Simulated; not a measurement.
TaC: what symmetry allows forces and stress to be

```
CELL_PARAMETERS angstrom
0.00000 2.36579 2.23217
2.23217 0.00000 2.23217
2.23217 2.36579 0.00000
ATOMIC_POSITIONS crystal
Ta 0.02245 0.97755 0.02245
C 0.47755 0.52245 0.47755
```

Theory: DFT PBE, scalar-relativistic, plane waves, PAW.

Cutoff 420 eV; k points 14×14×14 on the computed 2-atom cell (Γ-centred); Gaussian smearing, width 0.10 eV; no spin polarisation.

This distorted cell has space group I4mm, with 8 operations.

Q: Without a calculation: in which directions can each atom feel a force?

A: A force must be left unchanged by every operation that keeps its atom in place, so it lies in the space that those operations leave fixed. Atoms that the group maps onto each other feel forces of one size.
```
atom site symmetry operations at the site equivalent to atom allowed force (Cartesian)
 Ta1            4mm                       8                   1   along (0.00, 1.00, 0.00)
  C2            4mm                       8                   2   along (0.00, 1.00, 0.00)
```

That leaves 2 independent force components of 6, tied by 1 condition that the forces sum to zero, so 1 remains. A relaxation in this cell that keeps the symmetry moves the atoms in these directions alone.

Q: And the stress tensor?

A: It must be invariant under the point group, which leaves 2 independent components: yz, xz, xy vanish; xx = zz.

Q: Do the computed values obey this?

A: Yes. Forces (eV/Å):
```
Ta1  0.000 -1.213  0.000
C2   0.000  1.213  0.000
```

Stress (GPa, compression positive, xx yy zz yz xz xy): -5.22 -16.33 -5.22 0.00 0.00 0.00. The program imposes the same operations on density, forces and stress, so this confirms the analysis and is no independent test of the calculation.

Spin–orbit coupling is left out, which can shift energies with elements as heavy as these.

The PBE single point behind this (2 atoms in its input) took 10 s on one thread (processor not recorded). The program was a development build.
